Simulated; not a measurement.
A sound run on ZnPt (P4/mmm), total moment held at 0.5 μB (DFT, PBE, PAW with the program's default frozen-core files, scalar-relativistic):

```yaml
crystal:
  lattice:
    - [2.864, 0.0, 0.0]
    - [0.0, 2.864, 0.0]
    - [0.0, 0.0, 3.51]
  atoms:
    - { symbol: Zn, position: [0.5, 0.5, 0.5] }
    - { symbol: Pt, position: [0.0, 0.0, 0.0], spin: 0.5 }
magnetization:
  spin_polarized: true
  initial_magnetization: 0.5
  spin_locking: { lock_magnetization: hard }
kpoints:
  mp_grid: { grid: [11, 11, 9] }
scf:
  occupations: { method: fermi_dirac, width: 0.05 }
  lower_state_search: "off"
hamiltonian:
  xc: pbe
  pseudopotentials: { kind: paw }
output:
  forces: true
  stress: true
  eigenvalues: true
  write_density: true
  write_potential: true
  elf: true
  volumetric_format: npy
```

It converged in 10 iterations. Site moments (μB): Zn1 0.07, Pt2 0.29. Cell moment 0.50 μB. Pressure 4.07 GPa.

The input is then changed, output keys apart:

```diff
+basis:
+  ecutwfc: "400 eV"
```

**Question.** What does the program do with it?

**Answer.** The run converged. Free energy -15842.9099 eV against -15842.9116 eV, cell moment 0.50 μB, pressure 4.08 GPa. The change did no harm here: the energy is that of the sound run to 1 meV per atom.
```
Warning: basis.ecutwfc = 400 eV is below the records' recommended 420 eV, and the density's cutoff is lower with it unless basis.ecutrho_ratio is high enough to keep the records' density cutoff: compare with a run at a higher cutoff
Warning: output.stress: scf.convergence.dr2_threshold = 1e-7 eV (the SCF's general default) is looser than the 2e-10 eV advised for a printed stress (1e-10 eV for each atom of the cell: 2). What an SCF threshold leaves in a stress goes as its square root, and in the free energy as the threshold itself, and one threshold admits the most on a small cell: of the crystals measured, under no hybrid fun …
Engine: dft
Pseudopotentials: kind: paw
Pseudopotential: Zn, paw, valence charge 12, recommended cutoff 420 eV (normal), Zn.paw
Pseudopotential: Pt, paw, valence charge 18, recommended cutoff 420 eV (normal), Pt.paw
Functional definition: PBE
  parameter kappa = 0.804
  parameter beta = 0.06672455060314922
  exchange = pbe_x(kappa = kappa, mu = beta*pi^2/3)
  correlation = pbe_c(beta = beta)
Crystal: 2 atoms, lattice volume = 28.791 Å³
Basis set: ecut = 400 eV, 535 PW (Γ), exchange–correlation on 40×40×48 points (8 copies of the dense FFT grid, shifted against one another)
Bands: 20, of which v1, the nominal top of the filled ones, is band 15 counted from 1 (14 counted from 0)
Symmetry: 16 space group operations
Space group: P4/mmm (ITA 123), of the structure as read, at distance tolerance 3.1e-5 Å
Magnetic group: BNS 123.339 (UNI 999), of the structure as read, at distance tolerance 3.1e-5 Å
[...]
  E_smearing   = -0.007195  (= −TS)
  E_closure    = -0.000000  (closes the sum)
  Σ components = -15842.909856   (vs F -15842.909856, Δ=0.00e0)
--- Forces (eV/Å), atoms counted from 1 ---
  atom   1  Zn     0.00000000    -0.00000000    -0.00000000
  atom   2  Pt    -0.00000000     0.00000000     0.00000000
  max |Σ_I F_I| component: 3.63e-29 eV/Å
--- Stress (GPa, compression-positive) ---
        3.708536      -0.000000      -0.000000
       -0.000000       3.708536      -0.000000
       -0.000000      -0.000000       4.809467
  P = ⅓ Tr σ = 4.0755 GPa (40.755 kbar)
--- Band table (eV; the first three rows and the last of 210) ---
  k-point 0 ↑: bands = ["-80.3892", "-34.6191", "-34.5817", "-34.5817", "7.4897", "10.2108", "10.2668", "11.0215", "11.0215", "11.2605", "13.2405", "13.8784", "16.3296", "16.3296", "16.8750", "20.3110", "26.2415", "26.2415", "26.7411", "32.8829"]
  k-point 1 ↑: bands = ["-80.3892", "-34.6211", "-34.5816", "-34.5816", "7.6707", "10.2548", "10.3001", "11.0336", "11.0336", "11.2660", "13.2029", "13.8159", "16.2130", "16.2130", "16.8666", "19.4287", "26.5917", "26.5917", "27.9278", "32.2255"]
  k-point 2 ↑: bands = ["-80.3891", "-34.6259", "-34.5814", "-34.5814", "8.1991", "10.3667", "10.3886", "11.0656", "11.0656", "11.2799", "13.1033", "13.5738", "15.9337", "15.9337", "16.8452", "17.8340", "27.5696", "27.5696", "30.4524", "31.2794"]
  k-point 104 ↓: bands = ["-80.2269", "-34.5557", "-34.5555", "-34.4280", "10.6152", "10.7761", "10.7918", "11.3091", "11.5190", "12.4567", "12.9495", "13.0956", "16.6942", "17.9886", "20.8805", "21.7827", "23.0754", "23.2912", "25.3285", "25.4662"]
```

Timing: of two timed runs behind this (inputs of 2 atoms), the shorter took 10 s of wall time and the longer 11 s, on one thread of Arm Neoverse V1. Launch command: `dft run input.yaml --threads 1 --pin off --max-ram 3072MiB --backend cpu --events-out ev --progress --plain --runs-dir out`. The hosts were shared, and the program was a development build.
